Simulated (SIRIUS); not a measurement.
# RbCl (P1) in SIRIUS: convergence with wave cutoff

Aim: find how far wave cutoff must go before the results for RbCl settle, at PBE. This setting moves, with any that are tied to it; all else stays.

Everything below comes from runs of SIRIUS 7.10.0. Logs are shortened: lines on timing, memory, paths and dates and some standing lists are left out, and cuts for length are marked. The log counts tension as positive stress, the text compression.

### 1 The cell of the first run

The typed cell holds 2 atoms: a = 4.630 Å, b = 4.630 Å, c = 4.630 Å, α = 60.00°, β = 60.00°, γ = 60.00°.

The cell isn't the ideal one: atoms moved at random, drawn with an rms of 0.05 Å.

### 2 With wave cutoff 139.3 eV

The input, sirius.json:

```json
{
  "control": {
    "processing_unit": "cpu",
    "verbosity": 2,
    "num_bands_to_print": 15,
    "print_forces": true,
    "print_stress": true
  },
  "parameters": {
    "electronic_structure_method": "pseudopotential",
    "xc_functionals": ["XC_GGA_X_PBE", "XC_GGA_C_PBE"],
    "gk_cutoff": 3.2,
    "pw_cutoff": 10.0,
    "ngridk": [4, 4, 4],
    "shiftk": [0, 0, 0],
    "smearing": "gaussian",
    "smearing_width": 0.0018374661,
    "num_bands": 15,
    "num_mag_dims": 0,
    "num_dft_iter": 100,
    "energy_tol": 1e-08,
    "density_tol": 1e-06
  },
  "iterative_solver": {
    "type": "davidson",
    "min_tolerance": 1e-10
  },
  "mixer": {
    "type": "anderson",
    "beta": 0.7,
    "max_history": 8
  },
  "settings": {
    "tol_ne": 1e-10
  },
  "unit_cell": {
    "lattice_vectors": [
      [0.0, 6.186963332025, 6.186963332025],
      [6.186963332025, 0.0, 6.186963332025],
      [6.186963332025, 6.186963332025, 0.0]
    ],
    "atom_coordinate_units": "lattice",
    "atom_types": ["Rb", "Cl"],
    "atom_files": {
      "Cl": "Cl.json",
      "Rb": "Rb.json"
    },
    "atoms": {
      "Rb": [
        [-0.011786, 0.00202, 0.006022]
      ],
      "Cl": [
        [0.485676, 0.497328, 0.50592]
      ]
    }
  }
}
```

Potentials or basis: GBRV 1.5 PBE (ultrasoft).

Command:

```sh
upf_to_json cl_pbe_v1.4.uspp.F.UPF
upf_to_json rb_pbe_v1.uspp.F.UPF
OMP_NUM_THREADS=1 sirius.scf --input=sirius.json --output=out.json --task=0
```

Log:

```text
[info] SIRIUS version : 7.10.0
[info] number of MPI ranks           : 1
[info] MPI grid                      : 1 1
[info] maximum number of OMP threads : 1
[fft] FFT context for density and potential
[fft] =====================================
[fft]   comm size                             : 1
[fft]   plane wave cutoff                     : 10
[fft]   grid size                             : 30 30 30   total : 27000
[fft]   grid limits                           : -14 15   -14 15   -14 15
[fft]   number of G-vectors within the cutoff : 3972
[fft]   local number of G-vectors             : 3972
[fft]   number of G-shells                    : 247
[fft] FFT context for coarse grid
[fft] =====================================
[fft]   comm size                             : 1
[fft]   plane wave cutoff                     : 6.4
[fft]   grid size                             : 20 20 20   total : 8000
[fft]   grid limits                           : -9 10   -9 10   -9 10
[fft]   number of G-vectors within the cutoff : 1043
[fft]   local number of G-vectors             : 1043
[fft]   number of G-shells                    : 79
[unit cell] lattice vectors
[unit cell]   a1 :       0.0000000000      6.1869633320      6.1869633320
[unit cell]   a2 :       6.1869633320      0.0000000000      6.1869633320
[unit cell]   a3 :       6.1869633320      6.1869633320      0.0000000000
[unit cell] reciprocal lattice vectors
[unit cell]   b1 :      -0.5077761876      0.5077761876      0.5077761876
[unit cell]   b2 :       0.5077761876     -0.5077761876      0.5077761876
[unit cell]   b3 :       0.5077761876      0.5077761876     -0.5077761876
[unit cell] unit cell volume :       473.65554078 [a.u.^3]
[unit cell] 1/sqrt(omega)    :         0.04594822
[unit cell] MT volume        :         0.00000000 ( 0.00%)
[unit cell] IT volume        :       473.65554078 (100.00%)
[unit cell] number of atom types : 2
[unit cell] type id : 0 symbol : Rb mt_radius : 201.207355 num_atoms : 1
[unit cell] type id : 1 symbol : Cl mt_radius : 200.360796 num_atoms : 1
[unit cell] total number of atoms : 2
[unit cell] number of symmetry classes : 2
[unit cell] number of PAW atoms : 0
[unit cell] atom id  type id  class id             position                      vector_field
[unit cell] ------------------------------------------------------------------------------------------
[unit cell]      0        0        0     -0.01179   0.00202   0.00602      0.00000   0.00000   0.00000
[unit cell]      1        1        1      0.48568   0.49733   0.50592      0.00000   0.00000   0.00000
[unit cell] atom id         position (Cartesian, a.u.)
[unit cell] ---------------------------------------------
[unit cell]      0       0.049756   -0.035662   -0.060422
[unit cell]      1       6.207059    6.134968    6.081810
[unit cell] class id : 0 atom id : 0
[unit cell] class id : 1 atom id : 1
[... 314 lines left out ...]
[diagonalize] ik:    3   -0.850766   -0.402435   -0.248843   -0.248817   -0.248509    0.024140    0.035884    0.035888    0.276853    0.333020    0.371006    0.371037    0.416189    0.416214    0.554174
[diagonalize] ik:    4   -0.850281   -0.401118   -0.248277   -0.248275   -0.246030    0.024753    0.043147    0.043152    0.280249    0.301158    0.400030    0.400182    0.403450    0.436269    0.543568
[diagonalize] ...
[diagonalize] ik:   31   -0.850186   -0.401123   -0.251759   -0.250293   -0.248502    0.024572    0.033230    0.034996    0.308839    0.340917    0.411154    0.430465    0.438796    0.458925    0.484633
[diagonalize] ik:   32   -0.850175   -0.400260   -0.254202   -0.254199   -0.247704    0.025918    0.034959    0.034963    0.331285    0.331299    0.392537    0.394741    0.477192    0.486153    0.511115
[diagonalize] ik:   33   -0.849951   -0.398707   -0.255667   -0.250356   -0.250349    0.032805    0.043023    0.043045    0.274473    0.344517    0.409195    0.427829    0.433290    0.485280    0.485284
[diagonalize] ik:   34   -0.850186   -0.401123   -0.251761   -0.250293   -0.248500    0.024573    0.033230    0.034997    0.308828    0.340911    0.411210    0.430408    0.438829    0.458904    0.484633
[diagonalize] ik:   35   -0.850385   -0.403348   -0.249802   -0.249799   -0.244207    0.011739    0.028921    0.028926    0.334606    0.342709    0.422584    0.422630    0.473498    0.473633    0.493501
[find] Charges and magnetic moments
[find] --------------------------------------------------------------------------------
[find] total charge          : 16.000000
[find] Energy
[find] --------------------------------------------------------------------------------
[find] valence_eval_sum               :      -3.81196196
[find] <rho|V^{XC}>                   :      -9.10518717
[find] <rho|E^{XC}>                   :     -11.25448880
[find] <mag|B^{XC}>                   :       0.00000000
[find] <rho|V^{H}>                    :      15.21158851
[find] one-electron contribution      :      -9.91836330 (Ha),     -19.83672660 (Ry)
[find] hartree contribution           :       7.60579425
[find] xc contribution                :     -11.25448880
[find] ewald contribution             :     -29.63152829
[find] PAW contribution               :       0.00000000
[find] smearing (-TS)                 :      -0.00000000
[find] SCF correction                 :      -0.00000010
[find] Total energy                   :     -43.19858624 (Ha),     -86.39717248 (Ry)
[find] Free energy (E-TS)             :     -43.19858624 (Ha),     -86.39717248 (Ry)
[find] band gap (eV)                  :       4.98526448
[find] Efermi                         :       0.20296976
[find] iteration : 12, RMS : 9.160106299532e-10, energy difference : -1.989519660128e-13
[find] Hartree energy of density residual : 1.180214470172e-16
[find] bands are converged : true
[find] iterative solver converged : true
[find] converged after 13 SCF iterations!
[find] Charges and magnetic moments
[find] --------------------------------------------------------------------------------
[find] total charge          : 16.000000
[find] Energy
[find] --------------------------------------------------------------------------------
[find] valence_eval_sum               :      -3.81196196
[find] <rho|V^{XC}>                   :      -9.10518717
[find] <rho|E^{XC}>                   :     -11.25448880
[find] <mag|B^{XC}>                   :       0.00000000
[find] <rho|V^{H}>                    :      15.21158851
[find] one-electron contribution      :      -9.91836330 (Ha),     -19.83672660 (Ry)
[find] hartree contribution           :       7.60579425
[find] xc contribution                :     -11.25448880
[find] ewald contribution             :     -29.63152829
[find] PAW contribution               :       0.00000000
[find] smearing (-TS)                 :      -0.00000000
[find] SCF correction                 :      -0.00000010
[find] Total energy                   :     -43.19858624 (Ha),     -86.39717248 (Ry)
[find] Free energy (E-TS)             :     -43.19858624 (Ha),     -86.39717248 (Ry)
[find] band gap (eV)                  :       4.98526448
[find] Efermi                         :       0.20296976
[ground_state] === stress tensor components [kbar] ===
[ground_state] === stress_kin ===
[ground_state] -5657.879376    0.009291    0.026342
[ground_state]     0.009291-5657.844256    0.014479
[ground_state]     0.026342    0.014479-5657.946167
[ground_state] === stress_har ===
[ground_state] -1574.679806    0.285546    0.782188
[ground_state]     0.285546-1574.337331    0.431122
[ground_state]     0.782188    0.431122-1575.305583
[ground_state] === stress_ewald ===
[ground_state]  6135.386159    0.491934    1.347605
[ground_state]     0.491934 6136.107831    0.742037
[ground_state]     1.347605    0.742037 6134.065989
[ground_state] === stress_vloc ===
[ground_state]  4447.287206   -0.782408   -2.143324
[ground_state]    -0.782408 4446.212435   -1.183929
[ground_state]    -2.143324   -1.183929 4449.265441
[ground_state] === stress_xc ===
[ground_state] -1242.223755    0.001181    0.003772
[ground_state]     0.001181-1242.221184   -0.000128
[ground_state]     0.003772   -0.000128-1242.227903
[ground_state] === stress_core ===
[ground_state]  2985.718463   -0.000512   -0.006279
[ground_state]    -0.000512 2985.708899    0.018163
[ground_state]    -0.006279    0.018163 2985.701901
[ground_state] === stress_nonloc ===
[ground_state] -5677.725251    0.000953    0.002831
[ground_state]     0.000953-5677.714350    0.001782
[ground_state]     0.002831    0.001782-5677.750907
[ground_state] === stress_us ===
[ground_state]   873.928307   -0.000363   -0.000439
[ground_state]    -0.000363  873.928055   -0.002716
[ground_state]    -0.000439   -0.002716  873.934583
[ground_state] === stress_us_nl ===
[ground_state] -4803.796943    0.000590    0.002392
[ground_state]     0.000590-4803.786295   -0.000933
[ground_state]     0.002392   -0.000933-4803.816324
[ground_state] === stress_total ===
[ground_state]   289.811948    0.005622    0.012695
[ground_state]     0.005622  289.840098    0.020811
[ground_state]     0.012695    0.020811  289.737355
[ground_state] ==== total Forces in Ha/bohr =====
[ground_state] atom:    0, force:      -0.0004033     -0.0002220     -0.0006086
[ground_state] atom:    1, force:       0.0004105      0.0002090      0.0006780
[ground_state] ==== ultrasoft contribution from Qij =====
[ground_state] atom:    0, force:       0.0004319      0.0002378      0.0006516
[ground_state] atom:    1, force:      -0.0000074      0.0000029     -0.0000307
[ground_state] ==== non-local contribution from Beta-projector =====
[ground_state] atom:    0, force:      -0.0011758     -0.0006475     -0.0017746
[ground_state] atom:    1, force:       0.0004664      0.0002404      0.0007384
[ground_state] ==== contribution from local potential =====
[ground_state] atom:    0, force:       0.0168073      0.0092536      0.0253603
[ground_state] atom:    1, force:      -0.0165624     -0.0091070     -0.0250236
[ground_state] ==== contribution from core density =====
[ground_state] atom:    0, force:       0.0000514      0.0000281      0.0000773
[ground_state] atom:    1, force:      -0.0000042     -0.0000214      0.0000707
[ground_state] ==== Ewald forces from ions =====
[ground_state] atom:    0, force:      -0.0165181     -0.0090940     -0.0249231
[ground_state] atom:    1, force:       0.0165181      0.0090940      0.0249231
[~DFT_ground_state] local op. applied: 15622
[~DFT_ground_state] evp. work count: 4091.33
[~DFT_ground_state] number of iterative solver steps: 1368
```

Run time: 7.4 s. Hardware: 1 thread of Arm Neoverse V1, shared host; peak memory 0.14 GiB.

Results:

```
Free energy            : -1175.4934 eV
Pressure               : -29.0 GPa
Largest force          : 0.042 eV/Å
Band gap on the k mesh : 4.99 eV
```

### 3 With wave cutoff 200.6 eV

sirius.json, as its differences from that of step 2:

```diff
@@ -11,4 +11,4 @@
     "xc_functionals": ["XC_GGA_X_PBE", "XC_GGA_C_PBE"],
-    "gk_cutoff": 3.2,
-    "pw_cutoff": 10.0,
+    "gk_cutoff": 3.84,
+    "pw_cutoff": 12.0,
     "ngridk": [4, 4, 4],
```

Potentials or basis: GBRV 1.5 PBE (ultrasoft).

Command:

```sh
upf_to_json cl_pbe_v1.4.uspp.F.UPF
upf_to_json rb_pbe_v1.uspp.F.UPF
OMP_NUM_THREADS=1 sirius.scf --input=sirius.json --output=out.json --task=0
```

It took 12 s on 1 thread of Arm Neoverse V1, shared host; peak memory 0.19 GiB.

Results:

```yaml
Free_energy: -1179.2762 eV
Pressure: -5.2 GPa
Largest_force: 0.037 eV/Å
Band_gap_on_the_k_mesh: 5.10 eV
```

### 4 With wave cutoff 273.1 eV

sirius.json, as its differences from that of step 3:

```diff
@@ -11,4 +11,4 @@
     "xc_functionals": ["XC_GGA_X_PBE", "XC_GGA_C_PBE"],
-    "gk_cutoff": 3.84,
-    "pw_cutoff": 12.0,
+    "gk_cutoff": 4.48,
+    "pw_cutoff": 14.0,
     "ngridk": [4, 4, 4],
```

Command:

```sh
upf_to_json cl_pbe_v1.4.uspp.F.UPF
upf_to_json rb_pbe_v1.uspp.F.UPF
OMP_NUM_THREADS=1 sirius.scf --input=sirius.json --output=out.json --task=0
```

It took 19 s on 1 thread of Arm Neoverse V1, shared host; peak memory 0.25 GiB.

What came out:

| Quantity | Value |
| --- | --- |
| Free energy | -1179.9109 eV |
| Pressure | -0.2 GPa |
| Largest force | 0.040 eV/Å |
| Band gap on the k mesh | 5.07 eV |

### 5 With wave cutoff 356.7 eV

sirius.json, as its differences from that of step 4:

```diff
@@ -11,4 +11,4 @@
     "xc_functionals": ["XC_GGA_X_PBE", "XC_GGA_C_PBE"],
-    "gk_cutoff": 4.48,
-    "pw_cutoff": 14.0,
+    "gk_cutoff": 5.12,
+    "pw_cutoff": 16.0,
     "ngridk": [4, 4, 4],
```

Command:

```sh
upf_to_json cl_pbe_v1.4.uspp.F.UPF
upf_to_json rb_pbe_v1.uspp.F.UPF
OMP_NUM_THREADS=1 sirius.scf --input=sirius.json --output=out.json --task=0
```

Run time: 23 s. Hardware: 1 thread of Arm Neoverse V1, shared host; peak memory 0.32 GiB.

Results:

```yaml
Free_energy: -1180.0460 eV
Pressure: 0.8 GPa
Largest_force: 0.040 eV/Å
Band_gap_on_the_k_mesh: 5.05 eV
```

### 6 With wave cutoff 451.4 eV

sirius.json, as its differences from that of step 5:

```diff
@@ -11,4 +11,4 @@
     "xc_functionals": ["XC_GGA_X_PBE", "XC_GGA_C_PBE"],
-    "gk_cutoff": 5.12,
-    "pw_cutoff": 16.0,
+    "gk_cutoff": 5.76,
+    "pw_cutoff": 18.0,
     "ngridk": [4, 4, 4],
@@ -37,6 +37,7 @@
     "lattice_vectors": [
-      [0.0, 6.186963332025, 6.186963332025],
-      [6.186963332025, 0.0, 6.186963332025],
-      [6.186963332025, 6.186963332025, 0.0]
+      [0.0, 0.707106781187, 0.707106781187],
+      [0.707106781187, 0.0, 0.707106781187],
+      [0.707106781187, 0.707106781187, 0.0]
     ],
+    "lattice_vectors_scale": 8.7496874541,
     "atom_coordinate_units": "lattice",
```

Potentials or basis: GBRV 1.5 PBE (ultrasoft).

Command:

```sh
upf_to_json cl_pbe_v1.4.uspp.F.UPF
upf_to_json rb_pbe_v1.uspp.F.UPF
OMP_NUM_THREADS=1 sirius.scf --input=sirius.json --output=out.json --task=0
```

Wall time 38 s (1 thread of Arm Neoverse V1, shared host); peak memory 0.42 GiB.

The run converged. Its results:

| Property | Result |
| --- | --- |
| Free energy | -1180.0756 eV |
| Pressure | 1.1 GPa |
| Largest force | 0.040 eV/Å |
| Band gap on the k mesh | 5.05 eV |

### 7 With wave cutoff 557.3 eV

sirius.json, as its differences from that of step 6:

```diff
@@ -11,4 +11,4 @@
     "xc_functionals": ["XC_GGA_X_PBE", "XC_GGA_C_PBE"],
-    "gk_cutoff": 5.76,
-    "pw_cutoff": 18.0,
+    "gk_cutoff": 6.4,
+    "pw_cutoff": 20.0,
     "ngridk": [4, 4, 4],
@@ -37,7 +37,6 @@
     "lattice_vectors": [
-      [0.0, 0.707106781187, 0.707106781187],
-      [0.707106781187, 0.0, 0.707106781187],
-      [0.707106781187, 0.707106781187, 0.0]
+      [0.0, 6.186963332025, 6.186963332025],
+      [6.186963332025, 0.0, 6.186963332025],
+      [6.186963332025, 6.186963332025, 0.0]
     ],
-    "lattice_vectors_scale": 8.7496874541,
     "atom_coordinate_units": "lattice",
```

Command:

```sh
upf_to_json cl_pbe_v1.4.uspp.F.UPF
upf_to_json rb_pbe_v1.uspp.F.UPF
OMP_NUM_THREADS=1 sirius.scf --input=sirius.json --output=out.json --task=0
```

Run time: 53 s. Hardware: 1 thread of Arm Neoverse V1, shared host; peak memory 0.57 GiB.

The run converged. Its results:

| Quantity | Value |
| --- | --- |
| Free energy | -1180.0781 eV |
| Pressure | 1.1 GPa |
| Largest force | 0.040 eV/Å |
| Band gap on the k mesh | 5.05 eV |

### 8 With wave cutoff 737 eV

sirius.json, as its differences from that of step 7:

```diff
@@ -11,4 +11,4 @@
     "xc_functionals": ["XC_GGA_X_PBE", "XC_GGA_C_PBE"],
-    "gk_cutoff": 6.4,
-    "pw_cutoff": 20.0,
+    "gk_cutoff": 7.36,
+    "pw_cutoff": 23.0,
     "ngridk": [4, 4, 4],
```

Command:

```sh
upf_to_json cl_pbe_v1.4.uspp.F.UPF
upf_to_json rb_pbe_v1.uspp.F.UPF
OMP_NUM_THREADS=1 sirius.scf --input=sirius.json --output=out.json --task=0
```

Wall time 85 s (1 thread of Arm Neoverse V1, shared host); peak memory 0.82 GiB.

Results (log left out):

| Property | Result |
| --- | --- |
| Free energy | -1180.0792 eV |
| Pressure | 1.1 GPa |
| Largest force | 0.040 eV/Å |
| Band gap on the k mesh | 5.05 eV |

### 9 With wave cutoff 941.8 eV

sirius.json, as its differences from that of step 8:

```diff
@@ -11,4 +11,4 @@
     "xc_functionals": ["XC_GGA_X_PBE", "XC_GGA_C_PBE"],
-    "gk_cutoff": 7.36,
-    "pw_cutoff": 23.0,
+    "gk_cutoff": 8.32,
+    "pw_cutoff": 26.0,
     "ngridk": [4, 4, 4],
```

Potentials or basis: GBRV 1.5 PBE (ultrasoft).

Command:

```sh
upf_to_json cl_pbe_v1.4.uspp.F.UPF
upf_to_json rb_pbe_v1.uspp.F.UPF
OMP_NUM_THREADS=1 sirius.scf --input=sirius.json --output=out.json --task=0
```

Wall time 1.9 min (1 thread of Arm Neoverse V1, shared host); peak memory 1.1 GiB.

It converged, with:

```
Free energy            : -1180.0797 eV
Pressure               : 1.1 GPa
Largest force          : 0.040 eV/Å
Band gap on the k mesh : 5.05 eV
```

### 10 Result

```tsv
wave cutoff	energy less the tightest run, at zero smearing (meV/atom)	pressure (GPa)	largest force (eV/Å)	gap on the mesh (eV)	SCF cycles	CPU time (s)	peak memory (GiB)
139.3 eV	2293.14	-28.98	0.042	4.985	13	7.4	0.14
200.6 eV	401.72	-5.16	0.037	5.096	18	12	0.19
273.1 eV	84.38	-0.18	0.040	5.070	19	19	0.25
356.7 eV	16.84	0.76	0.040	5.055	20	23	0.32
451.4 eV	2.04	1.08	0.040	5.051	19	38	0.42
557.3 eV	0.80	1.14	0.040	5.051	20	53	0.57
737 eV	0.22	1.13	0.040	5.051	20	85	0.82
941.8 eV	0.00	1.14	0.040	5.051	21	110	1.1
```

Against the tightest run, the energy stays within 1 meV/atom from 557.3 eV on; the pressure stays within 0.1 GPa from 451.4 eV on; the largest force stays within 0.005 eV/Å from 139.3 eV on; the gap on the mesh stays within 0.01 eV from 356.7 eV on. The tightest run that finished is the yardstick and may itself not be fully converged.
